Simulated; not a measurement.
# AlGaN$_{2}$: the gap under pressure

AlGaN$_{2}$, P-4m2, a = 3.168 Å, c = 4.463 Å. The structure is a Materials Project entry; whether it is the stable form wasn't checked. The program: PBE, PAW, 420 eV, Γ-centred 8×8×6 mesh on 4 atoms, Gaussian smearing 0.02 eV; no spin polarisation. Cell and atoms are relaxed at each pressure, and no other structure is tried, so the rows at high pressure may lie past a change of phase. The gap is sought over the whole zone. The pressures are the targets, met within 0.06 GPa.

| P (GPa) | gap y (eV) |
| --- | --- |
| -2.0 | ? |
| 0.0 | 2.645 |
| 2.0 | 2.724 |
| 5.0 | 2.835 |
| 10.0 | 3.008 |
| 20.0 | 3.315 |
| 40.0 | 3.387 |

**Question.** Fit y = E0 + αP + βP² to the other rows and predict the missing gap.

**Answer.** Least squares on the rows shown. y = 2.6298 + 0.047206 P − 0.00070435 P². So α = 47.2 meV/GPa, but the rows at 0 and 2 GPa alone give 40 meV/GPa, so the parabola doesn't give the slope at zero pressure. With a term in P³ added, the coefficient of P becomes 0.03661, 22 % less, which shows how far this figure hangs on the form. At P = -2.0 the fit asked for gives 2.533 eV. The run gave 2.564 eV, so the fit is 0.031 eV too low, within twice the rms miss on the fitted rows (0.016 eV). Note that among the fitted rows a band edge sits at another point of the zone at 40 GPa than at zero pressure, so one curve spans more than one gap. The parabola turns at P = 33.5, between the two outer rows, which can neither show nor exclude a turn there.

Semilocal functionals give gaps under the measured ones; changes of the gap mostly carry over better.

Cost: 13 of the runs behind this (inputs of 4 atoms) took 10 to 32 s of wall time each (median 16 s), on one thread of Arm Neoverse V1 or Arm Neoverse V2. Among them: PBE cell relaxation, 29 s. Launch command: `dft run input.yaml --threads 1 --pin off --max-ram 2560MiB --backend cpu --events-out ev --progress --plain --runs-dir out`. The hosts were shared with other jobs. The program was a development build.
